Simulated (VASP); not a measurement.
Crystal: MnRh.

```
Rh Mn
1.0
     3.04400    0.00000    0.00000
     0.00000    3.04400    0.00000
     0.00000    0.00000    3.04400
Rh Mn
1 1
Cartesian
  1.5220 1.5220 1.5220
  0.0000 0.0000 0.0000
```

| Quantity | Value |
| --- | --- |
| Program | VASP 6.6.1 |
| Task | relaxation of cell and atoms |
| Functional | PBEsol |
| Potentials or basis | VASP PAW PBE potentials, release 64 (Rh_pv, Mn_pv) |
| Cutoff | 600 eV |
| k mesh | 8 × 8 × 8 |
| Occupations | fermi-dirac, width 0.05 eV |
| Spin | collinear spin, ferromagnetic start |
| Starting moments | [0.6, 4.0] μB |

At the start: pressure -9.9 GPa; volume 14.10 Å³/atom.

Problem. Where does the relaxation end?

Solution. Over 3 steps the energy falls by 24.6 meV/atom and the volume is 13.36 Å³/atom (-5.2 %); space group Pm-3m (No. 221, to 0.05 Å); moment 4.09 μB per cell.

Step by step:
| step | energy change (eV) | largest force (eV/Å) | pressure (GPa) | volume (Å³) |
| --- | --- | --- | --- | --- |
| 1 | 0.0000 | 0.0000 | -9.94 | 28.21 |
| 2 | 0.0517 | 0.0000 | 18.02 | 24.78 |
| 3 | -0.0491 | 0.0000 | -0.12 | 26.73 |

Final structure:
```cif
data_structure
_symmetry_space_group_name_H-M 'P 1'
_symmetry_Int_Tables_number 1
_cell_length_a 2.9899
_cell_length_b 2.9899
_cell_length_c 2.9899
_cell_angle_alpha 90.000
_cell_angle_beta 90.000
_cell_angle_gamma 90.000
_cell_volume 26.73
loop_
_atom_site_label
_atom_site_type_symbol
_atom_site_fract_x
_atom_site_fract_y
_atom_site_fract_z
_atom_site_occupancy
Rh1 Rh 0.50000 0.50000 0.50000 1
Mn1 Mn 0.00000 0.00000 0.00000 1
```

Caveat: the PAW data sets were made with another functional, which shifts forces and pressure a little.

Timing: the PBEsol cell relaxation behind this (2 atoms in its input) took 36 s of wall time on one MPI rank of Intel Xeon 6975P-C (Granite Rapids). The command was `mpirun -np 1 vasp_std > vasp.out`. The host was shared with other jobs.
